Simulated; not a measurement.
# Random displacements in GaN

The calculation used an electronic-structure code, DFT PBE, scalar-relativistic, plane waves, PAW. The runs took a 420 eV cutoff, a Γ-centred 6×6×6 mesh and Gaussian smearing (0.05 eV). No spin polarisation. Energies are free energies at this smearing, counted from the undisturbed cell; pressure is positive in compression.

Reference structure (relaxed at this level; this form isn't the usual structure):

```
CELL_PARAMETERS angstrom
4.54848 0.00000 0.00000
0.00000 -4.54848 0.00000
0.00000 0.00000 -4.54848
ATOMIC_POSITIONS crystal
Ga 0.00000 0.00000 0.00000
Ga 0.50000 0.50000 0.00000
Ga 0.50000 0.00000 0.50000
Ga 0.00000 0.50000 0.50000
N 0.75000 0.75000 0.75000
N 0.25000 0.25000 0.75000
N 0.25000 0.75000 0.25000
N 0.75000 0.25000 0.25000
```

After a displacement of all atoms with no net shift and a strain of the cell, the run gives ΔE = 73.7 meV/atom; stress (xx, yy, zz, yz, xz, xy; compression positive) (4.40, 8.14, 4.78, -4.59, -2.20, 15.88) GPa; gap on the mesh 1.28 eV.

| atom | Fx (eV/Å) | Fy | Fz |
| --- | --- | --- | --- |
| Ga1 | -1.265 | -0.775 | 0.680 |
| Ga2 | 0.556 | 0.096 | -0.229 |
| Ga3 | 0.094 | -0.233 | 0.825 |
| Ga4 | -0.336 | 0.142 | 1.516 |
| N5 | -0.384 | 0.167 | -0.681 |
| N6 | 0.617 | -0.027 | -0.155 |
| N7 | 1.178 | 1.248 | -1.255 |
| N8 | -0.460 | -0.617 | -0.702 |

(1) Which displacements (Å, in the unstrained cell) and strain were applied?

Results:

(1)
```
atom ux uy uz
 Ga1   0.04   0.02   0.02
 Ga2  -0.03  -0.01   0.02
 Ga3   0.00  -0.01   0.01
 Ga4   0.00  -0.01  -0.04
  N5   0.02  -0.01   0.00
  N6  -0.01   0.01  -0.03
  N7  -0.03  -0.04   0.00
  N8   0.03   0.03   0.02
```
Strain (Voigt, engineering shear): (0.0068, -0.0261, -0.0005, 0.0217, 0.0077, -0.0837).

Cost: 1 run of about 0.47 core-minutes, on Intel Xeon 6975P-C (Granite Rapids) (shared hosts).